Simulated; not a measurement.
# LaRuSi (LaSiRu-type): how the settings move a single-point run

Question: which choices in the input matter for LaRuSi (LaSiRu-type)?

Method: reference: DFT PBE, spin-orbit coupling, plane waves, PAW.

1 further run of the same task is left out (it didn't finish).

### Step 1. The structure to begin with

It takes space group P4/nmm (No. 129, tetragonal). Conventional cell: a = 4.253 Å, b = 4.253 Å, c = 7.180 Å, α = 90.00°, β = 90.00°, γ = 90.00°. La (site symmetry 4mm) has 4 Ru at 3.11 Å and 5 Si at 3.20 to 3.46 Å as nearest neighbours. Si (site symmetry 4mm) has 4 Ru at 2.44 Å and 5 La at 3.20 to 3.46 Å as nearest neighbours. Ru (site symmetry -4m2) has 4 Si at 2.44 Å as nearest neighbours.

Coordinates:

```cif
data_structure
_symmetry_space_group_name_H-M 'P 1'
_symmetry_Int_Tables_number 1
_cell_length_a 4.2529
_cell_length_b 4.2529
_cell_length_c 7.1796
_cell_angle_alpha 90.000
_cell_angle_beta 90.000
_cell_angle_gamma 90.000
_cell_volume 129.86
loop_
_atom_site_label
_atom_site_type_symbol
_atom_site_fract_x
_atom_site_fract_y
_atom_site_fract_z
_atom_site_occupancy
La1 La 0.50000 0.00000 0.68379 1
La2 La 0.00000 0.50000 0.31621 1
Si1 Si 0.50000 0.00000 0.16551 1
Si2 Si 0.00000 0.50000 0.83449 1
Ru1 Ru 0.00000 0.00000 0.00000 1
Ru2 Ru 0.50000 0.50000 0.00000 1
```

### Step 2. Reference

Contents of input.yaml:

```yaml
crystal:
  lattice:
    - [4.2529119989, 0.0, 0.0]
    - [0.0, 4.2529119989, 0.0]
    - [0.0, 0.0, 7.1796394184]
  atoms:
    - { symbol: La, position: [0.5, 0.0, 0.6837871299] }
    - { symbol: La, position: [0.0, 0.5, 0.3162128701] }
    - { symbol: Si, position: [0.5, 0.0, 0.1655063201] }
    - { symbol: Si, position: [0.0, 0.5, 0.8344936799] }
    - { symbol: Ru, position: [0.0, 0.0, 0.0] }
    - { symbol: Ru, position: [0.5, 0.5, 0.0] }
basis:
  ecutwfc: 420
  ecutrho_ratio: 4
kpoints:
  mp_grid: { grid: [8, 8, 4] }
  band_path:
    path:
      - [[0.0, 0.0, 0.0], [0.0, 0.5, 0.0], [0.5, 0.5, 0.0], [0.0, 0.0, 0.0], [0.0, 0.0, 0.5], [0.0, 0.5, 0.5], [0.5, 0.5, 0.5], [0.0, 0.0, 0.5]]
      - [[0.0, 0.5, 0.0], [0.0, 0.5, 0.5]]
      - [[0.5, 0.5, 0.0], [0.5, 0.5, 0.5]]
    npoints: 10
hamiltonian:
  xc: pbe
scf:
  occupations: { method: gaussian, width: 0.05 }
  n_extra_bands: 52
output:
  forces: true
  stress: true
  eigenvalues: true
  populations: true
  hubbard: { sites: [{ species: La, l: f }] }
  dos: { projected: true, de: 0.02, nscf_kmesh: { grid: [12, 12, 6] } }
  bader: false
  write_density: true
  write_potential: true
  elf: true
  volumetric_format: npy
magnetization:
  noncollinear: true
  spin_orbit: true
checkpoint:
  read: start.run
  write: ck
  compress: false
  write_wavefunctions: false
  write_every: 100000
```

Run with:

```console
dft run input.yaml --threads 4 --pin off --max-ram 8192MiB --backend cpu --events-out ev --progress --plain --runs-dir out
```

Excerpt of the output:

```text
[...]
Basis set: ecut = 420 eV, 2519 PW (Γ), exchange–correlation on 60×60×96 points (8 copies of the dense FFT grid, shifted against one another)
[...]
Magnetic group: BNS 129.412 (UNI 1072), of the structure as read, at distance tolerance 5.1e-5 Å
k-points: 45 of 256
[...]
SCF iter   1: F=—  HF=-25547.670886 eV  |F-HF|=—  |Δ(HF+E_count)|=         —  Δρ=1.69e-6  dr2=4.06e-10  dr2_m=0.00e0 (ungated)  ethr=3.47e-7  |M|=0.00e0 ∫|m|=0.00e0 μB  |m|>n=0.0e0 m-floor=0.0e0 τ_xc=0.0e0  β_m=0.30  ⟨swp⟩=3.1  Hψ=18448  notcnv=0
[...]
preconditioner: auto → Kerker (q_TF=auto, 2.412 Å⁻¹)  [metal: Δε(μ)=0.003 eV  Ē_g=9.577 eV  σ=0.050 eV  W_gap=0.03  n_scr=36 (ndim 8)  ℏωp=21.1 eV  f_vac=0.000  D(μ)=3.37/eV (n_scr^D=20)]
[...]
SCF iter   2: F=—  HF=-25547.670903 eV  |F-HF|=—  |Δ(HF+E_count)|=   1.73e-5  Δρ=1.13e-6  dr2=1.32e-10  dr2_m=0.00e0 (ungated)  ethr=1.00e-12  |M|=0.00e0 ∫|m|=0.00e0 μB  |m|>n=0.0e0 m-floor=0.0e0 τ_xc=0.0e0  β_m=0.28  ⟨swp⟩=11.4  Hψ=16674  notcnv=0
SCF iter   3: F=-25547.670903 eV  HF=-25547.670903 eV  |F-HF|=4.48e-9  |Δ(HF+E_count)|=   2.68e-9  Δρ=8.92e-7  dr2=7.85e-11  dr2_m=0.00e0 (ungated)  ethr=1.00e-12  |M|=0.00e0 ∫|m|=0.00e0 μB  |m|>n=0.0e0 m-floor=0.0e0 τ_xc=0.0e0  ⟨swp⟩=3.3  Hψ=8145  notcnv=0
[...]
SCF converged after 3 iterations
Magnetization: |M| = 0.0000 μB,  M = (+0.0000, +0.0000, +0.0000) μB
[...]
Free energy (F): -25547.670903 eV
[...]
E sigma→0 (E₀):  -25547.668794 eV
[...]
Fermi energy:    13.192702 eV
[...]
  P = ⅓ Tr σ = -0.0271 GPa (-0.271 kbar)
[...]
```

It took 5.4 min on 4 threads of Arm Neoverse V1, shared host; peak memory 2.5 GiB.

### Step 3. Changed: ecutwfc 600 eV, xc_grid 3, xc r2scan

Contents of input.yaml:

```yaml
crystal:
  lattice:
    - [4.2529119989, 0.0, 0.0]
    - [0.0, 4.2529119989, 0.0]
    - [0.0, 0.0, 7.1796394184]
  atoms:
    - { symbol: La, position: [0.5, 0.0, 0.6837871299] }
    - { symbol: La, position: [0.0, 0.5, 0.3162128701] }
    - { symbol: Si, position: [0.5, 0.0, 0.1655063201] }
    - { symbol: Si, position: [0.0, 0.5, 0.8344936799] }
    - { symbol: Ru, position: [0.0, 0.0, 0.0] }
    - { symbol: Ru, position: [0.5, 0.5, 0.0] }
basis:
  ecutwfc: "600 eV"
  ecutrho_ratio: 4
  xc_grid: 3
kpoints:
  mp_grid: { grid: [8, 8, 4] }
hamiltonian:
  xc: r2scan
scf:
  occupations: { method: gaussian, width: 0.05 }
output:
  forces: true
  stress: true
  write_density: true
  write_potential: true
  elf: true
  volumetric_format: npy
magnetization:
  noncollinear: true
  spin_orbit: true
```

Run with:

```console
dft run input.yaml --threads 4 --pin off --max-ram 8192MiB --backend cpu --events-out ev --progress --plain --runs-dir out
```

The program printed (excerpt; [...] marks lines left out):

```text
Warning: RAYON_NUM_THREADS=4 ignored (pool sized by the plan → 4); use --threads N
[...]
Pseudopotentials: kind: paw_fr
Pseudopotential: La, paw_fr, valence charge 11, recommended cutoff 500 eV (meta_gga), La.paw#standard-fr
Pseudopotential: Si, paw_fr, valence charge 4, recommended cutoff 500 eV (meta_gga), Si.paw#standard-fr
Pseudopotential: Ru, paw_fr, valence charge 16, recommended cutoff 500 eV (meta_gga), Ru.paw#standard-fr
Functional definition: r2SCAN
[...]
non-collinear run that drives no moment, with spin-orbit: no starting moment large enough to seed its density (crystal.atoms[].spin), no starting occupations that ask for one, no magnetisation constraint and no magnetic field, so the semilocal B_xc is pinned to zero
Crystal: 6 atoms, lattice volume = 129.860 Å³
Basis set: ecut = 600 eV, 4325 PW (Γ), exchange–correlation on 108×108×180 points (27 copies of the dense FFT grid, shifted against one another)
Bands: 76, of which v1, the nominal top of the filled ones, is band 62 counted from 1 (61 counted from 0)
Symmetry: 16 space group operations + 16 with time reversal
Magnetic group: BNS 129.412 (UNI 1072), of the structure as read, at distance tolerance 5.1e-5 Å
k-points: 45 of 256
Projection manifold: j_resolved (fully-relativistic pseudo-atomic orbitals)
[...]
SCF iter  11: F=-25552.620885 eV  HF=-25552.620885 eV  |F-HF|=3.05e-8  |Δ(HF+E_count)|=   1.18e-7  Δρ=3.77e-6  dr2=4.88e-8  dr2_τ=5.46e-10  dr2_m=0.00e0 (ungated)  ethr=1.61e-10  |M|=0.00e0 ∫|m|=0.00e0 μB  |m|>n=0.0e0 m-floor=0.0e0 τ_xc=0.0e0  ⟨swp⟩=30.8  Hψ=18158  notcnv=0
[...]
SCF converged after 11 iterations
Magnetization: |M| = 0.0000 μB,  M = (+0.0000, +0.0000, +0.0000) μB
Absolute magnetization: 0.0000 μB (∫|m|)
  site 0: m = (+0.0000, +0.0000, +0.0000) μB, |m| = 0.0000 μB  (R = 1.28 Å)
  site 1: m = (+0.0000, +0.0000, +0.0000) μB, |m| = 0.0000 μB  (R = 1.28 Å)
  site 2: m = (+0.0000, +0.0000, +0.0000) μB, |m| = 0.0000 μB  (R = 1.00 Å)
  site 3: m = (+0.0000, +0.0000, +0.0000) μB, |m| = 0.0000 μB  (R = 1.00 Å)
  site 4: m = (+0.0000, +0.0000, +0.0000) μB, |m| = 0.0000 μB  (R = 1.00 Å)
  site 5: m = (+0.0000, +0.0000, +0.0000) μB, |m| = 0.0000 μB  (R = 1.00 Å)
Free energy (F): -25552.620885 eV
[...]
E sigma→0 (E₀):  -25552.618770 eV
Entropy (-TS):   -0.004229 eV (-0.705 meV/atom)
Fermi energy:    13.261693 eV
[...]
--- Forces (eV/Å), atoms counted from 1 ---
  atom   1  La     0.00000000     0.00000000     0.17946514
  atom   2  La     0.00000000     0.00000000    -0.17946514
  atom   3  Si    -0.00000000     0.00000000    -0.27465321
  atom   4  Si    -0.00000000     0.00000000     0.27465321
  atom   5  Ru     0.00000000     0.00000000    -0.00000000
  atom   6  Ru     0.00000000     0.00000000    -0.00000000
[...]
--- Stress (GPa, compression-positive) ---
       -1.060228       0.000000       0.000000
        0.000000      -1.060228       0.000000
        0.000000       0.000000      -1.514988
  P = ⅓ Tr σ = -1.2118 GPa (-12.118 kbar)
--- Band table (eV; the first three rows and the last of 45) ---
[...]
```

Wall time 2.3 min (4 threads of Arm Neoverse V1, shared host); peak memory 2.3 GiB.

A change of functional puts the total energy on another scale; the pressure goes from 0.0 to -1.2 GPa and the largest force goes from 0.00 to 0.27 eV/Å. The cutoff and numerical grids changed too.

### Step 4. Changed: dispersion d3bjatm

Contents of input.yaml:

```yaml
crystal:
  lattice:
    - [4.2529119989, 0.0, 0.0]
    - [0.0, 4.2529119989, 0.0]
    - [0.0, 0.0, 7.1796394184]
  atoms:
    - { symbol: La, position: [0.5, 0.0, 0.6837871299] }
    - { symbol: La, position: [0.0, 0.5, 0.3162128701] }
    - { symbol: Si, position: [0.5, 0.0, 0.1655063201] }
    - { symbol: Si, position: [0.0, 0.5, 0.8344936799] }
    - { symbol: Ru, position: [0.0, 0.0, 0.0] }
    - { symbol: Ru, position: [0.5, 0.5, 0.0] }
basis:
  ecutwfc: 420
  ecutrho_ratio: 4
kpoints:
  mp_grid: { grid: [8, 8, 4] }
hamiltonian:
  xc: pbe
  dispersion: d3bjatm
scf:
  occupations: { method: gaussian, width: 0.05 }
output:
  forces: true
  stress: true
  write_density: true
  write_potential: true
  elf: true
  volumetric_format: npy
magnetization:
  noncollinear: true
  spin_orbit: true
```

Run with:

```console
dft run input.yaml --threads 4 --pin off --max-ram 8192MiB --backend cpu --events-out ev --progress --plain --runs-dir out
```

The program printed (excerpt; [...] marks lines left out):

```text
Warning: RAYON_NUM_THREADS=4 ignored (pool sized by the plan → 4); use --threads N
[...]
[... 1 set-up line as earlier in the session ...]
Pseudopotential: La, paw_fr, valence charge 11, recommended cutoff 420 eV (normal), La.paw#standard-fr
Pseudopotential: Si, paw_fr, valence charge 4, recommended cutoff 420 eV (normal), Si.paw#standard-fr
Pseudopotential: Ru, paw_fr, valence charge 16, recommended cutoff 420 eV (normal), Ru.paw#standard-fr
Functional definition: PBE
[...]
non-collinear run that drives no moment, with spin-orbit: no starting moment large enough to seed its density (crystal.atoms[].spin), no starting occupations that ask for one, no magnetisation constraint and no magnetic field, so the semilocal B_xc is pinned to zero
Crystal: 6 atoms, lattice volume = 129.860 Å³
Basis set: ecut = 420 eV, 2519 PW (Γ), exchange–correlation on 60×60×96 points (8 copies of the dense FFT grid, shifted against one another)
[...]
  site 3: m = (+0.0000, +0.0000, +0.0000) μB, |m| = 0.0000 μB  (R = 1.00 Å)
  site 4: m = (+0.0000, +0.0000, +0.0000) μB, |m| = 0.0000 μB  (R = 1.00 Å)
  site 5: m = (+0.0000, +0.0000, +0.0000) μB, |m| = 0.0000 μB  (R = 1.00 Å)
Free energy (F): -25550.180781 eV
[...]
E sigma→0 (E₀):  -25550.178672 eV
Entropy (-TS):   -0.004218 eV (-0.703 meV/atom)
Fermi energy:    13.192702 eV
[...]
--- Forces (eV/Å), atoms counted from 1 ---
  atom   1  La     0.00000000     0.00000000     0.00706110
  atom   2  La     0.00000000     0.00000000    -0.00706110
  atom   3  Si     0.00000000     0.00000000    -0.02759376
  atom   4  Si     0.00000000     0.00000000     0.02759376
  atom   5  Ru     0.00000000     0.00000000     0.00000000
  atom   6  Ru     0.00000000     0.00000000     0.00000000
[...]
--- Stress (GPa, compression-positive) ---
       -2.985044       0.000000       0.000000
        0.000000      -2.985044       0.000000
        0.000000       0.000000      -2.671237
  P = ⅓ Tr σ = -2.8804 GPa (-28.804 kbar)
--- Band table (eV; the first three rows and the last of 45) ---
[...]
```

It took 69 s on 4 threads of Arm Neoverse V1, shared host; peak memory 1.5 GiB.

The energy moves by -418.3 meV/atom, nearly all of it the dispersion term itself (-418.3 meV/atom); that offset belongs to the model and is no gain or loss of stability; the pressure goes from 0.0 to -2.9 GPa and the largest force goes from 0.00 to 0.03 eV/Å.

### Step 5. Variant: ecutrho_ratio 9

Contents of input.yaml:

```yaml
crystal:
  lattice:
    - [4.2529119989, 0.0, 0.0]
    - [0.0, 4.2529119989, 0.0]
    - [0.0, 0.0, 7.1796394184]
  atoms:
    - { symbol: La, position: [0.5, 0.0, 0.6837871299] }
    - { symbol: La, position: [0.0, 0.5, 0.3162128701] }
    - { symbol: Si, position: [0.5, 0.0, 0.1655063201] }
    - { symbol: Si, position: [0.0, 0.5, 0.8344936799] }
    - { symbol: Ru, position: [0.0, 0.0, 0.0] }
    - { symbol: Ru, position: [0.5, 0.5, 0.0] }
basis:
  ecutwfc: 420
  ecutrho_ratio: 9
kpoints:
  mp_grid: { grid: [8, 8, 4] }
hamiltonian:
  xc: pbe
scf:
  occupations: { method: gaussian, width: 0.05 }
output:
  forces: true
  stress: true
magnetization:
  noncollinear: true
  spin_orbit: true
```

Run with:

```console
dft run input.yaml --threads 4 --pin off --max-ram 8192MiB --backend cpu --events-out ev --progress --plain --runs-dir out
```

The program printed (excerpt; [...] marks lines left out):

```text
Warning: RAYON_NUM_THREADS=4 ignored (pool sized by the plan → 4); use --threads N
[...]
[... 5 set-up lines as earlier in the session ...]
[...]
non-collinear run that drives no moment, with spin-orbit: no starting moment large enough to seed its density (crystal.atoms[].spin), no starting occupations that ask for one, no magnetisation constraint and no magnetic field, so the semilocal B_xc is pinned to zero
Crystal: 6 atoms, lattice volume = 129.860 Å³
Basis set: ecut = 420 eV, 2519 PW (Γ), exchange–correlation on 90×90×144 points (8 copies of the dense FFT grid, shifted against one another)
[...]
  site 2: m = (+0.0000, +0.0000, +0.0000) μB, |m| = 0.0000 μB  (R = 1.00 Å)
  site 3: m = (+0.0000, +0.0000, +0.0000) μB, |m| = 0.0000 μB  (R = 1.00 Å)
  site 4: m = (+0.0000, +0.0000, +0.0000) μB, |m| = 0.0000 μB  (R = 1.00 Å)
  site 5: m = (+0.0000, +0.0000, +0.0000) μB, |m| = 0.0000 μB  (R = 1.00 Å)
Free energy (F): -25547.670891 eV
[...]
E sigma→0 (E₀):  -25547.668782 eV
Entropy (-TS):   -0.004218 eV (-0.703 meV/atom)
Fermi energy:    13.192702 eV
[...]
--- Forces (eV/Å), atoms counted from 1 ---
  atom   1  La     0.00000000     0.00000000     0.00219104
  atom   2  La     0.00000000     0.00000000    -0.00219104
  atom   3  Si    -0.00000000     0.00000000     0.00410582
  atom   4  Si    -0.00000000     0.00000000    -0.00410582
  atom   5  Ru     0.00000000     0.00000000     0.00000000
  atom   6  Ru     0.00000000     0.00000000    -0.00000000
[...]
--- Stress (GPa, compression-positive) ---
       -0.016124       0.000000       0.000000
        0.000000      -0.016124       0.000000
        0.000000       0.000000      -0.049137
  P = ⅓ Tr σ = -0.0271 GPa (-0.271 kbar)
```

Wall time 52 s (4 threads of Arm Neoverse V1, shared host); peak memory 1.7 GiB.

Changing the numerical grids hardly moves the energy: 0.0 meV/atom.

### Step 6. Changed: mp_grid.shift [0.5, 0.5, 0.5], hubbard.sites [{species: La, l: f, u_eff: 1.0}], hubbard.double_counting fll, preconditioner none

Contents of input.yaml:

```yaml
crystal:
  lattice:
    - [4.2529119989, 0.0, 0.0]
    - [0.0, 4.2529119989, 0.0]
    - [0.0, 0.0, 7.1796394184]
  atoms:
    - { symbol: La, position: [0.5, 0.0, 0.6837871299] }
    - { symbol: La, position: [0.0, 0.5, 0.3162128701] }
    - { symbol: Si, position: [0.5, 0.0, 0.1655063201] }
    - { symbol: Si, position: [0.0, 0.5, 0.8344936799] }
    - { symbol: Ru, position: [0.0, 0.0, 0.0] }
    - { symbol: Ru, position: [0.5, 0.5, 0.0] }
basis:
  ecutwfc: 420
  ecutrho_ratio: 4
kpoints:
  mp_grid: { grid: [8, 8, 4], shift: [0.5, 0.5, 0.5] }
hamiltonian:
  xc: pbe
  hubbard: { sites: [{ species: La, l: f, u_eff: 1.0 }], double_counting: fll }
scf:
  occupations: { method: gaussian, width: 0.05 }
  mixing: { preconditioner: none }
output:
  forces: true
  stress: true
  write_density: true
  write_potential: true
  elf: true
  volumetric_format: npy
magnetization:
  noncollinear: true
  spin_orbit: true
```

Run with:

```console
dft run input.yaml --threads 4 --pin off --max-ram 8192MiB --backend cpu --events-out ev --progress --plain --runs-dir out
```

The program printed (excerpt; [...] marks lines left out):

```text
Warning: RAYON_NUM_THREADS=4 ignored (pool sized by the plan → 4); use --threads N
La: projections on atomic orbitals take those of the free atom [Kr 4d10] 4f0 5s2 5p6 5d1 6s2, of charge +0.00 (hamiltonian.pseudopotentials.projection_atoms); the dataset's partial waves leave at most 8.5e-6 of an orbital's norm unspanned inside its sphere
Si: projections on atomic orbitals take those of the free atom [Ne] 3s2 3p2, of charge +0.00 (hamiltonian.pseudopotentials.projection_atoms); the dataset's partial waves leave at most 5.1e-12 of an orbital's norm unspanned inside its sphere
Ru: projections on atomic orbitals take those of the free atom [Ar 3d10] 4s2 4p6 4d7 5s1, of charge +0.00 (hamiltonian.pseudopotentials.projection_atoms); the dataset's partial waves leave at most 7.7e-8 of an orbital's norm unspanned inside its sphere
[...]
[... 1 set-up line as earlier in the session ...]
[...]
Fermi energy:    13.243063 eV
[...]
--- Hubbard shell moments (per corrected site; Tr N, ν in electrons; μ in μ_B) ---
  shell 0: Tr N=0.1509  μ_S=(+0.0000, +0.0000, +0.0000)  μ_L=(+0.0000, -0.0000, +0.0000)  μ=(+0.0000, -0.0000, +0.0000)  ν=0.0008 (axis n/a)
  shell 1: Tr N=0.1509  μ_S=(-0.0000, +0.0000, +0.0000)  μ_L=(-0.0000, +0.0000, +0.0000)  μ=(-0.0000, +0.0000, +0.0000)  ν=0.0008 (axis n/a)
--- Forces (eV/Å), atoms counted from 1 ---
  atom   1  La     0.00000000     0.00000000    -0.04258070
  atom   2  La     0.00000000     0.00000000     0.04258070
  atom   3  Si     0.00000000     0.00000000     0.01238267
  atom   4  Si     0.00000000     0.00000000    -0.01238267
  atom   5  Ru     0.00000000     0.00000000    -0.00000000
  atom   6  Ru     0.00000000     0.00000000    -0.00000000
[...]
--- Stress (GPa, compression-positive) ---
        0.312865       0.000000       0.000000
        0.000000       0.312865       0.000000
        0.000000       0.000000       0.319875
  P = ⅓ Tr σ = 0.3152 GPa (3.152 kbar)
--- Band table (eV; the first three rows and the last of 20) ---
[...]
Occupation matrices written to <dir>
```

Run time: 71 s. Hardware: 4 threads of Arm Neoverse V1, shared host; peak memory 1.7 GiB.

Changing the k-point mesh, Hubbard U and mixing moves the energy by +29.1 meV/atom, and the pressure goes from 0.0 to 0.3 GPa and the largest force goes from 0.00 to 0.04 eV/Å. The U term adds an energy of its own, so the shift says nothing about which run is better.

### Step 7. Comparison

| run | ending | energy change | pressure (GPa) | gap (eV) | force (eV/Å) | cycles | time |
| --- | --- | --- | --- | --- | --- | --- | --- |
| reference | converged | 0 | 0.0 | 0.00 | 0.00 | - | 5.4 min |
| 1: ecutwfc 600 eV, xc_grid 3, xc r2scan | converged | not comparable | -1.2 | 0.00 | 0.27 | 11 | 2.3 min |
| 2: dispersion d3bjatm | converged | -418.3 meV/atom (offset of the dispersion model) | -2.9 | 0.00 | 0.03 | 12 | 69 s |
| 3: ecutrho_ratio 9 | converged | 0.0 meV/atom | 0.0 | 0.00 | 0.00 | 12 | 52 s |
| 4: mp_grid.shift [0.5, 0.5, 0.5], hubbard.sites [{species: La, l: f, u_eff: 1.0}], hubbard.double_counting fll, preconditioner none | converged | +29.1 meV/atom (U changed: no physical gain or loss) | 0.3 | 0.00 | 0.04 | 15 | 71 s |

Times don't compare one to one where runs were asked for different outputs or read a saved state (see the inputs); cycles may leave out searches for a lower state.

Residual by cycle in the longest SCF loop of each run; runs are numbered as in the table. The quantity is the density residual dr2, in eV.

| cycle | reference | run 1 | run 2 | run 3 | run 4 |
| --- | --- | --- | --- | --- | --- |
| 1 | 4.1e-10 | 279 | 446 | 446 | 356 |
| 2 | 1.3e-10 | 1.1 | 5.12 | 5.11 | 514 |
| 4 | - | 0.144 | 1.12 | 1.13 | 5.65 |
| 5 | - | 0.0615 | 0.303 | 0.307 | 29.4 |
| 6 | - | 0.00273 | 0.0536 | 0.0534 | 7.72 |
| 7 | - | 6.3e-4 | 0.00707 | 0.00715 | 1.35 |
| 9 | - | 4.1e-6 | 1.4e-4 | 1.5e-4 | 0.00522 |
| 10 | - | 2.8e-7 | 3.7e-6 | 4.3e-6 | 6.1e-4 |
| 11 | - | 4.9e-8 | 5.7e-8 | 5.9e-8 | 4.0e-5 |
| 12 | - | - | 8.6e-9 | 8.9e-9 | 3.5e-6 |
| 14 | - | - | - | - | 1.6e-7 |
| 15 | - | - | - | - | 1.1e-9 |

What this shows: «ecutrho_ratio 9» leaves the energy as it was. A changed U is a change of model: its shifts are not errors of convergence.
